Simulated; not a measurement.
This script for a comparison of functionals at one structure of Rh, space group P6_3/mmc with the program through its Python package holds a mistake.

Script `xc_rh.py`:
```python
import dft
import pandas as pd

FILLING = "cold"
CUTOFF_EV = 510
K_SPACING = 0.26


def main() -> None:
    system = (
        dft.Lattice.from_parameters(2.691745, 2.691745, 8.79807, alpha=90.0, beta=90.0, gamma=120.0)
        .atom("Rh", (0.0, 0.0, 0.0))
        .atom("Rh", (1 / 3, 2 / 3, 0.25))
        .atom("Rh", (0.0, 0.0, 0.5))
        .atom("Rh", (2 / 3, 1 / 3, 0.75))
    )

    base = (
        system.calculation()
        .occupations(FILLING)
        .basis(CUTOFF_EV)
        .kpoints(spacing=K_SPACING)
        .pseudopotentials("paw")
        .stress()
    )

    row = []
    for value in ["lda", "blyp", "pbesol"]:
        summary = base.functional(value).run(threads=1).report
        rows.append((value, summary["free_energy_ev"] / len(summary["lattice"]["sites"]), summary["n_iterations"], sum(summary["stress_gpa"][i][i] for i in range(3)) / 3, summary["n_kpoints"]))

    table = pd.DataFrame(rows, columns=["functional", "F/atom (eV)", "iterations", "P (GPa)", "k-points"])
    print(table.round(5).to_string(index=False))


if __name__ == "__main__":
    main()
```

```console
$ python xc_rh.py
Traceback (most recent call last):
  File "xc_rh.py", line 37, in <module>
    main()
    ~~~~^^
  File "xc_rh.py", line 30, in main
    rows.append((value, summary["free_energy_ev"] / len(summary["lattice"]["sites"]), summary["n_iterations"], sum(summary["stress_gpa"][i][i] for i in range(3)) / 3, summary["n_kpoints"]))
    ^^^^
NameError: name 'rows' is not defined. Did you mean: 'row'?
```

Why does it end like this?

The fault: a variable's name is misspelt. The change:

```diff
--- before
+++ after
@@ -26,3 +26,3 @@
 
-    row = []
+    rows = []
     for value in ["lda", "blyp", "pbesol"]:
```

The mended script runs so:

`python xc_rh.py` gives:
```text
functional  F/atom (eV)  iterations   P (GPa)  k-points
       lda  -6278.60544           6 -11.74775        32
      blyp  -6417.03481           7  18.87284        32
    pbesol  -6338.71972           6  -5.67462        32
```

Reading the output:
- BLYP can be off by several per cent in the lattices of metals, and by several GPa in the pressure at a fixed cell.
- The mesh is modest for a metal, so energies can be off by several to tens of meV an atom and pressures by half a GPa or more; differences at equal mesh fare better.
- Pressure is positive in compression.
- This isn't the structure that Rh takes at ambient conditions.
- Total energies of different functionals can't be compared; pressures, moments and gaps at this one structure can.
- Run time: 11 s on 1 thread of Arm Neoverse V2 (shared host), peak memory 0.46 GiB.
